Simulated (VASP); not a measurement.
Set up this calculation in VASP 6.6.1, as the native input.

- Task: relaxation of shape and atoms at fixed volume
- Functional: PBE
- Potentials or basis: VASP PAW PBE potentials, release 64 (Ti_sv, S)
- Cutoff: 600 eV
- k mesh: 15 × 15 × 14
- Occupations: gaussian, width 0.1 eV
- Spin: no spin polarisation
- Dipole correction: no
- Further INCAR settings: ALGO = Fast; EDIFF = 1e-06; IBRION = 2; EDIFFG = -0.01; NSW = 50; ISIF = 4

The structure of TiS lies in POSCAR:

```
TiS
1.0
    3.1952606793      0.0000000000      0.0000000000
   -1.5976303397      2.7671769200      0.0000000000
    0.0000000000      0.0000000000      3.1652051615
Ti S
1 1
Direct
    0.6666666667      0.3333333333      0.0000000000
    0.0000000000      0.0000000000      0.5000000000
```

The cell comes from a database or a generator and needn't be the stable form of this composition.

These files were run (other wordings do the same):

INCAR

```
PREC = Accurate
ENCUT = 600
EDIFF = 1E-6
ISMEAR = 0
SIGMA = 0.1
LREAL = F
LASPH = T
NELM = 100
ALGO = Fast
ISIF = 4
LWAVE = F
LCHARG = F
GGA = PE
IBRION = 2
NSW = 50
EDIFFG = -0.01
```

KPOINTS

```
Automatic mesh
0
Gamma
  15 15 14
```

Potentials or basis: VASP PAW PBE potentials, release 64 (Ti_sv, S).

Run with:

```bash
$ cat potpaw_PBE.64/Ti_sv/POTCAR potpaw_PBE.64/S/POTCAR > POTCAR
$ mpirun -np 1 vasp_std > vasp.out
```

It gave:

```
Energy gained by relaxing : 0.2 meV/atom
Ionic steps               : 2
Pressure after relaxing   : 9.9 GPa
Band gap on the k mesh    : none (metal or under the smearing width)
```

Wall time 2.4 min on 1 thread of Intel(R) Xeon(R) 6975P-C (Granite Rapids), with other jobs on the host, peak memory 0.24 GiB.
